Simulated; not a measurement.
## Stress against strain in BaGaGeH

```
CELL_PARAMETERS angstrom
4.37580 0.00000 0.00000
-2.18790 3.78955 0.00000
0.00000 0.00000 5.26870
ATOMIC_POSITIONS crystal
Ba 0.33333 0.66667 0.00000
Ga 0.00000 0.00000 0.55060
Ge 0.66667 0.33333 0.44630
H 0.00000 0.00000 0.88300
```

Atom numbers follow the list: Ba1, Ga2, Ge3, H4.

The cell comes from COD entry 4124024, which wasn't checked; take it as a given geometry.

No spin–orbit coupling, which matters for the heavy atoms here.

Method: DFT, PBEsol, all-electron LAPW, scalar-relativistic.

Numerical set-up: a Γ-centred 8×8×6 k mesh, Fermi–Dirac smearing of 0.02 eV, basis error target 1 meV/atom, no spin polarisation.

The strain is applied along the Cartesian axes of the cell as listed (the other components stay zero). Fractional coordinates are held (clamped ions).

σ is the change of stress from the unstrained cell, whose pressure is -2.72 GPa (positive in compression); in σ tension is positive, so slopes are stress–strain coefficients at that pressure.

Only quantities that a quadratic follows smoothly over the whole series are listed; rougher ones are left out.

```tsv
εxx = εyy	σzz (GPa)	σxx (GPa)
-0.0200	-0.72	-2.55
-0.0100	-0.35	-1.17
0.0000	0.00	0.00
0.0200	0.52	2.07
```

**Question.** Fit the series and read off the stiffness at zero strain.

**Answer.** Least-squares fits y = p0 + p1 x + p2 x² to the rows give σzz (GPa): p1 = 31.1, p2 = -240; σxx (GPa): p1 = 115, p2 = -640. So C13 + C23 = 31 GPa and C11 + C12 = 115 GPa, for these axes.

**Question.** One run, at εxx = εyy = 0.0100, is withheld. Predict its row.

**Answer.** The fits give 0.28, 1.11; the run gave 0.29, 1.09.

Timing: 5 timed runs behind this (inputs of 4 atoms) took 2.8 to 3.2 min of wall time each (median 2.9 min), on one thread of Arm Neoverse V1 or Arm Neoverse V2. Launch command: `dft run input.yaml --threads 1 --pin off --max-ram 4096MiB --backend cpu --events-out ev --progress --plain --runs-dir out`. The hosts were shared with other jobs. The program was a development build.
